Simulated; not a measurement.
# LaRuSi (LaSiRu-type): how the settings move a single-point run

Question: which choices in the input matter for LaRuSi (LaSiRu-type)?

Method: reference: DFT PBE, spin-orbit coupling, plane waves, PAW.

1 further run of the same task is left out (it didn't finish).

### Step 1. The structure to begin with

It takes space group P4/nmm (No. 129, tetragonal). Conventional cell: a = 4.253 Å, b = 4.253 Å, c = 7.180 Å, α = 90.00°, β = 90.00°, γ = 90.00°. La (site symmetry 4mm) has 4 Ru at 3.11 Å and 5 Si at 3.20 to 3.46 Å as nearest neighbours. Si (site symmetry 4mm) has 4 Ru at 2.44 Å and 5 La at 3.20 to 3.46 Å as nearest neighbours. Ru (site symmetry -4m2) has 4 Si at 2.44 Å as nearest neighbours.

Coordinates:

```cif
data_structure
_symmetry_space_group_name_H-M 'P 1'
_symmetry_Int_Tables_number 1
_cell_length_a 4.2529
_cell_length_b 4.2529
_cell_length_c 7.1796
_cell_angle_alpha 90.000
_cell_angle_beta 90.000
_cell_angle_gamma 90.000
_cell_volume 129.86
loop_
_atom_site_label
_atom_site_type_symbol
_atom_site_fract_x
_atom_site_fract_y
_atom_site_fract_z
_atom_site_occupancy
La1 La 0.50000 0.00000 0.68379 1
La2 La 0.00000 0.50000 0.31621 1
Si1 Si 0.50000 0.00000 0.16551 1
Si2 Si 0.00000 0.50000 0.83449 1
Ru1 Ru 0.00000 0.00000 0.00000 1
Ru2 Ru 0.50000 0.50000 0.00000 1
```

### Step 2. Reference

Contents of input.yaml:

```yaml
crystal:
  lattice:
    - [4.2529119989, 0.0, 0.0]
    - [0.0, 4.2529119989, 0.0]
    - [0.0, 0.0, 7.1796394184]
  atoms:
    - { symbol: La, position: [0.5, 0.0, 0.6837871299] }
    - { symbol: La, position: [0.0, 0.5, 0.3162128701] }
    - { symbol: Si, position: [0.5, 0.0, 0.1655063201] }
    - { symbol: Si, position: [0.0, 0.5, 0.8344936799] }
    - { symbol: Ru, position: [0.0, 0.0, 0.0] }
    - { symbol: Ru, position: [0.5, 0.5, 0.0] }
basis:
  ecutwfc: 420
  ecutrho_ratio: 4
kpoints:
  mp_grid: { grid: [8, 8, 4] }
  band_path:
    path:
      - [[0.0, 0.0, 0.0], [0.0, 0.5, 0.0], [0.5, 0.5, 0.0], [0.0, 0.0, 0.0], [0.0, 0.0, 0.5], [0.0, 0.5, 0.5], [0.5, 0.5, 0.5], [0.0, 0.0, 0.5]]
      - [[0.0, 0.5, 0.0], [0.0, 0.5, 0.5]]
      - [[0.5, 0.5, 0.0], [0.5, 0.5, 0.5]]
    npoints: 10
hamiltonian:
  xc: pbe
scf:
  occupations: { method: gaussian, width: 0.05 }
  n_extra_bands: 52
output:
  forces: true
  stress: true
  eigenvalues: true
  populations: true
  hubbard: { sites: [{ species: La, l: f }] }
  dos: { projected: true, de: 0.02, nscf_kmesh: { grid: [12, 12, 6] } }
  bader: false
  write_density: true
  write_potential: true
  elf: true
  volumetric_format: npy
magnetization:
  noncollinear: true
  spin_orbit: true
checkpoint:
  read: start.run
  write: ck
  compress: false
  write_wavefunctions: false
  write_every: 100000
```

Run with:

```console
dft run input.yaml --threads 4 --pin off --max-ram 8192MiB --backend cpu --events-out ev --progress --plain --runs-dir out
```

### Step 3. Changed: ecutwfc 600 eV, xc_grid 3, xc r2scan

Contents of input.yaml:

```yaml
crystal:
  lattice:
    - [4.2529119989, 0.0, 0.0]
    - [0.0, 4.2529119989, 0.0]
    - [0.0, 0.0, 7.1796394184]
  atoms:
    - { symbol: La, position: [0.5, 0.0, 0.6837871299] }
    - { symbol: La, position: [0.0, 0.5, 0.3162128701] }
    - { symbol: Si, position: [0.5, 0.0, 0.1655063201] }
    - { symbol: Si, position: [0.0, 0.5, 0.8344936799] }
    - { symbol: Ru, position: [0.0, 0.0, 0.0] }
    - { symbol: Ru, position: [0.5, 0.5, 0.0] }
basis:
  ecutwfc: "600 eV"
  ecutrho_ratio: 4
  xc_grid: 3
kpoints:
  mp_grid: { grid: [8, 8, 4] }
hamiltonian:
  xc: r2scan
scf:
  occupations: { method: gaussian, width: 0.05 }
output:
  forces: true
  stress: true
  write_density: true
  write_potential: true
  elf: true
  volumetric_format: npy
magnetization:
  noncollinear: true
  spin_orbit: true
```

### Step 4. Changed: dispersion d3bjatm

Contents of input.yaml:

```yaml
crystal:
  lattice:
    - [4.2529119989, 0.0, 0.0]
    - [0.0, 4.2529119989, 0.0]
    - [0.0, 0.0, 7.1796394184]
  atoms:
    - { symbol: La, position: [0.5, 0.0, 0.6837871299] }
    - { symbol: La, position: [0.0, 0.5, 0.3162128701] }
    - { symbol: Si, position: [0.5, 0.0, 0.1655063201] }
    - { symbol: Si, position: [0.0, 0.5, 0.8344936799] }
    - { symbol: Ru, position: [0.0, 0.0, 0.0] }
    - { symbol: Ru, position: [0.5, 0.5, 0.0] }
basis:
  ecutwfc: 420
  ecutrho_ratio: 4
kpoints:
  mp_grid: { grid: [8, 8, 4] }
hamiltonian:
  xc: pbe
  dispersion: d3bjatm
scf:
  occupations: { method: gaussian, width: 0.05 }
output:
  forces: true
  stress: true
  write_density: true
  write_potential: true
  elf: true
  volumetric_format: npy
magnetization:
  noncollinear: true
  spin_orbit: true
```

### Step 5. Variant: ecutrho_ratio 9

Contents of input.yaml:

```yaml
crystal:
  lattice:
    - [4.2529119989, 0.0, 0.0]
    - [0.0, 4.2529119989, 0.0]
    - [0.0, 0.0, 7.1796394184]
  atoms:
    - { symbol: La, position: [0.5, 0.0, 0.6837871299] }
    - { symbol: La, position: [0.0, 0.5, 0.3162128701] }
    - { symbol: Si, position: [0.5, 0.0, 0.1655063201] }
    - { symbol: Si, position: [0.0, 0.5, 0.8344936799] }
    - { symbol: Ru, position: [0.0, 0.0, 0.0] }
    - { symbol: Ru, position: [0.5, 0.5, 0.0] }
basis:
  ecutwfc: 420
  ecutrho_ratio: 9
kpoints:
  mp_grid: { grid: [8, 8, 4] }
hamiltonian:
  xc: pbe
scf:
  occupations: { method: gaussian, width: 0.05 }
output:
  forces: true
  stress: true
magnetization:
  noncollinear: true
  spin_orbit: true
```

### Step 6. Changed: mp_grid.shift [0.5, 0.5, 0.5], hubbard.sites [{species: La, l: f, u_eff: 1.0}], hubbard.double_counting fll, preconditioner none

Contents of input.yaml:

```yaml
crystal:
  lattice:
    - [4.2529119989, 0.0, 0.0]
    - [0.0, 4.2529119989, 0.0]
    - [0.0, 0.0, 7.1796394184]
  atoms:
    - { symbol: La, position: [0.5, 0.0, 0.6837871299] }
    - { symbol: La, position: [0.0, 0.5, 0.3162128701] }
    - { symbol: Si, position: [0.5, 0.0, 0.1655063201] }
    - { symbol: Si, position: [0.0, 0.5, 0.8344936799] }
    - { symbol: Ru, position: [0.0, 0.0, 0.0] }
    - { symbol: Ru, position: [0.5, 0.5, 0.0] }
basis:
  ecutwfc: 420
  ecutrho_ratio: 4
kpoints:
  mp_grid: { grid: [8, 8, 4], shift: [0.5, 0.5, 0.5] }
hamiltonian:
  xc: pbe
  hubbard: { sites: [{ species: La, l: f, u_eff: 1.0 }], double_counting: fll }
scf:
  occupations: { method: gaussian, width: 0.05 }
  mixing: { preconditioner: none }
output:
  forces: true
  stress: true
  write_density: true
  write_potential: true
  elf: true
  volumetric_format: npy
magnetization:
  noncollinear: true
  spin_orbit: true
```

Q: Predict the outcome of this session. Wanted: for each run, ending; energy change; pressure; gap; force.

**Answer**, as computed:

| run | ending | energy change | pressure (GPa) | gap (eV) | force (eV/Å) | cycles | time |
| --- | --- | --- | --- | --- | --- | --- | --- |
| reference | converged | 0 | 0.0 | 0.00 | 0.00 | - | 5.4 min |
| 1: ecutwfc 600 eV, xc_grid 3, xc r2scan | converged | not comparable | -1.2 | 0.00 | 0.27 | 11 | 2.3 min |
| 2: dispersion d3bjatm | converged | -418.3 meV/atom (offset of the dispersion model) | -2.9 | 0.00 | 0.03 | 12 | 69 s |
| 3: ecutrho_ratio 9 | converged | 0.0 meV/atom | 0.0 | 0.00 | 0.00 | 12 | 52 s |
| 4: mp_grid.shift [0.5, 0.5, 0.5], hubbard.sites [{species: La, l: f, u_eff: 1.0}], hubbard.double_counting fll, preconditioner none | converged | +29.1 meV/atom (U changed: no physical gain or loss) | 0.3 | 0.00 | 0.04 | 15 | 71 s |

Times don't compare one to one where runs were asked for different outputs or read a saved state (see the inputs); cycles may leave out searches for a lower state.

Residual by cycle in the longest SCF loop of each run; runs are numbered as in the table. The quantity is the density residual dr2, in eV.

| cycle | reference | run 1 | run 2 | run 3 | run 4 |
| --- | --- | --- | --- | --- | --- |
| 1 | 4.1e-10 | 279 | 446 | 446 | 356 |
| 2 | 1.3e-10 | 1.1 | 5.12 | 5.11 | 514 |
| 4 | - | 0.144 | 1.12 | 1.13 | 5.65 |
| 5 | - | 0.0615 | 0.303 | 0.307 | 29.4 |
| 6 | - | 0.00273 | 0.0536 | 0.0534 | 7.72 |
| 7 | - | 6.3e-4 | 0.00707 | 0.00715 | 1.35 |
| 9 | - | 4.1e-6 | 1.4e-4 | 1.5e-4 | 0.00522 |
| 10 | - | 2.8e-7 | 3.7e-6 | 4.3e-6 | 6.1e-4 |
| 11 | - | 4.9e-8 | 5.7e-8 | 5.9e-8 | 4.0e-5 |
| 12 | - | - | 8.6e-9 | 8.9e-9 | 3.5e-6 |
| 14 | - | - | - | - | 1.6e-7 |
| 15 | - | - | - | - | 1.1e-9 |

What this shows: «ecutrho_ratio 9» leaves the energy as it was. A changed U is a change of model: its shifts are not errors of convergence.

Run times: 5 timed runs behind this (inputs of 6 atoms) needed 52 s to 5.4 min of wall time each (median 71 s), on 4 threads of Arm Neoverse V1. The hosts were shared, and the program was a development build.
